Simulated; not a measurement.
Clean, relaxed (111) surface of Cu, space group Fm-3m (No. 225) (top face towards +c; atoms held fixed, by place in the list: 1, 2):

```xyz
4
Lattice="2.5197 0.0000 0.0000 -1.2598 2.1821 0.0000 0.0000 0.0000 23.1719" Properties=species:S:1:pos:R:3 pbc="T T T"
Cu    1.2598    0.7274    8.5000
Cu    0.0000    1.4547   10.5573
Cu    0.0000    0.0000   12.5885
Cu    1.2598    0.7274   14.6176
```

Theory: DFT PBEsol, scalar-relativistic, plane waves, PAW. Settings: cutoff 420 eV, Γ-centred mesh 12×12×1 on the computed 4-atom cell, Gaussian smearing of 0.10 eV; no spin polarisation. A dipole correction removes the field between periodic images along c.

E_ads counts from the clean slab and the free adsorbate (spin-polarised where it has unpaired electrons); negative means bound. With the adsorbate the cell is lengthened along c to keep the vacuum.

Q: N (atom) is put at the hollow (Cu-Cu-Cu) at (0.33, 0.67) site, one adsorbate per 5.5 Å². What structure does it relax to?

A: E_ads = -2.59 eV. Contacts: N–Cu 1.89 Å.

```
Cu N
1.0
     2.51968    0.00000    0.00000
    -1.25984    2.18211    0.00000
     0.00000    0.00000   25.17194
Cu N
4 1
Direct
  0.66667 0.33333 0.33768
  0.33333 0.66667 0.41941
  0.00000 0.00000 0.50076
  0.66667 0.33333 0.58556
  0.33333 0.66667 0.63376
```

Each end is the local minimum or symmetric point that its start leads to. The slab is only 6.2 Å thick, so the energies aren't converged with thickness.

For at least one of the starts the bottom face's work function also shifts by over 0.1 eV: the slab is too thin to screen the adsorbate, so the work functions aren't converged with thickness.

Spin polarisation was left out, and a magnetic state may lie lower.

Wall times, where recorded: PBEsol cell relaxation, 2.3 s on 4 threads; PBEsol single point, 35 s on one thread; PBEsol relaxation (4 runs, 4 to 5 atoms), 15 s to 3.9 min each on 2 threads. They ran on various Arm Neoverse and Intel Xeon processors (where recorded). The times give a sense of scale, and aren't a controlled comparison. Some hosts were shared, so the times are rough. The program was a development build.
